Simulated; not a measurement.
The system is GdNi.

```xyz
4
Lattice="1.8890 -5.1825 0.0000 1.8890 5.1825 0.0000 0.0000 0.0000 4.2210" Properties=species:S:1:pos:R:3 pbc="T T T"
Gd    1.8890    3.7314    3.1658
Gd    1.8890   -3.7314    1.0553
Ni    1.8890    0.7463    3.1658
Ni    1.8890   -0.7463    1.0553
```

| Quantity | Value |
| --- | --- |
| Program | unnamed code |
| Task | relaxation of cell and atoms |
| Functional | revPBE |
| Dispersion | D3(BJ) |
| Potentials or basis | built-in PAW |
| Cutoff | 420 eV (not typed: the program's choice for these potentials) |
| k mesh | 8 × 8 × 6 |
| Occupations | fermi-dirac, width 0.05 eV |
| Spin | collinear spin, ferromagnetic start |
| Starting moments | [7.0, 7.0, 1.0, 1.0] μB |

At the start: volume 20.66 Å³/atom.

Q: How do energy, volume and symmetry change on relaxing?

A: It ends after 7 steps and the volume is 19.29 Å³/atom (-6.6 %); space group Cmcm (No. 63, to 0.05 Å); moment 14.42 μB per cell.

The path:
| step | energy change (eV) | largest force (eV/Å) | volume (Å³) |
| --- | --- | --- | --- |
| 1 | 0.0000 | 0.0462 | 82.65 |
| 2 | -0.0445 | 0.1698 | 73.94 |
| 3 | -0.0796 | 0.1789 | 77.57 |
| 4 | -0.0843 | 0.0227 | 77.20 |
| 5 | -0.0846 | 0.0063 | 77.21 |
| 6 | -0.0847 | 0.0007 | 77.18 |
| 7 | -0.0833 | 0.0007 | 77.18 |

Final structure:
```
CELL_PARAMETERS angstrom
1.82820 -5.03517 0.00000
1.82820 5.03517 0.00000
0.00000 0.00000 4.19193
ATOMIC_POSITIONS crystal
Gd 0.14048 0.85952 0.75000
Gd 0.85952 0.14048 0.25000
Ni 0.42478 0.57522 0.75000
Ni 0.57522 0.42478 0.25000
```

Caveat: the plane-wave basis is chosen anew once the cell has moved, so the energies of steps on either side of that aren't comparable; without U or exact exchange the f levels are misplaced, which can shift volumes; the PAW data sets come from PBE, with cores solved anew for the run's functional, which leaves a small shift of forces and pressure.

Timing: the revPBE+D3(BJ) cell relaxation behind this (4 atoms in its input) needed 3.6 min of wall time on 2 threads of Intel Xeon Platinum 8259CL (Skylake/Cascade Lake), with a peak memory of 0.85 GiB. The command was `dft run input.yaml --threads 2 --pin off --max-ram 5632MiB --backend cpu --events-out ev --progress --plain --runs-dir out`. The host was shared, and the program was a development build.
